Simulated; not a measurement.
La, dhcp: geometry optimisation

Theory: DFT, BLYP, plane waves (420 eV) with PAW, scalar-relativistic. (PAW data from PBE, frozen cores regenerated.)

k-point mesh 10×10×3, Fermi-Dirac smearing 0.1 eV, no spin polarisation. Cell and atoms relax.

Starting structure:

```yaml
crystal:
  lattice:
    - [3.7700018307, 0.0, 0.0]
    - [-1.8850009153, 3.2649173577, 0.0]
    - [0.0, 0.0, 12.159]
  atoms:
    - { symbol: La, position: [0.0, 0.0, 0.0] }
    - { symbol: La, position: [0.0, 0.0, 0.5] }
    - { symbol: La, position: [0.3333333333, 0.6666666667, 0.75] }
    - { symbol: La, position: [0.6666666667, 0.3333333333, 0.25] }
hamiltonian:
  xc: blyp
  pseudopotentials:
    kind: paw
    paw:
      La: "pseudopotentials/La.paw"
basis:
  ecutwfc: 420
  fft_grid_basis: typed
kpoints:
  mp_grid: { grid: [10, 10, 3], shift: [0, 0, 0] }
magnetization:
  spin_polarized: false
scf:
  occupations: { method: fermi_dirac, width: 0.1 }
relax:
  max_steps: 60
  f_tol: 0.01
  cell: {}
```

Problem. What cell does the relaxation end in?

Solution. P6_3/mmc with a = 3.862 Å, c = 12.416 Å (c/a = 3.215); 40.10 Å³ per atom against 37.42 at the start (7.2 %).

Problem. How much energy does the relaxation gain?

Solution. 15.9 meV per atom.

Run time: a run of the BLYP relaxation behind this (4 atoms in its input) needed 7.5 s on 4 threads (processor not recorded). The program was a development build.
